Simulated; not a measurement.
Input and command of a calculation (plane waves; scalar-relativistic PAW potentials unless the input names others):

```yaml
crystal:
  lattice:
    - [0.0, 2.03, 2.10105]
    - [2.03, 0.0, 2.10105]
    - [2.03, 2.03, 0.0]
  atoms:
    - { symbol: Ti, position: [0.0, 0.0, 0.0] }
basis:
  ecutwfc: 500
kpoints:
  mp_grid: { grid: [20, 20, 20] }
hamiltonian:
  xc: b3-lyp
scf:
  occupations: { method: gaussian, width: 0.15 }
  max_iter: 100
output:
  forces: true
  eigenvalues: true
  stress: true
```

```bash
dft run input.yaml --threads 1 --pin off --max-ram 2560MiB --backend cpu --events-out ev --progress --plain --runs-dir out
```

Task: Will this input run?

Result: The program refuses it, because of an unknown functional (hamiltonian.xc: "r2scan" → "b3-lyp"; the functional meant is spelt b3lyp). With the sound run's settings it is accepted.

Abridged log:
```
Error: YAML parse error: error: line 13 column 7: hamiltonian.xc: unknown variant `b3-lyp`, expected one of `lda`, `lda-pw`, `pw92`, `pbe`, `pbesol`, `rpbe`, `revpbe`, `blyp`, `pbe0`, `revpbe0`, `b3lyp`, `b3lyp5`, `hse06`, `wpbeh`, `hiss`, `lc_wpbe`, `cam_b3lyp`, `hf`, `r2scan`, `r2scanh`, `r2scan0`, `r2scan50`
  --> <input>:13:7
   |
11 |   mp_grid: { grid: [20, 20, 20] }
12 | hamiltonian:
13 |   xc: b3-lyp
   |       ^ hamiltonian.xc: unknown variant `b3-lyp`, expected one of `lda`, `lda-pw`, `pw92`, `pbe`, `pbesol`, `rpbe`, `revpbe`, `blyp`, `pbe0`, `revpbe0`, `b3lyp`, `b3lyp5`, `hse06`, `wpbeh`, `hiss`, `lc_wpbe`, `cam_b3lyp`, `hf`, `r2scan`, `r2scanh`, `r2scan0`, `r2scan50`
14 | scf:
15 |   occupations: { method: gaussian, width: 0.15 }
   |
```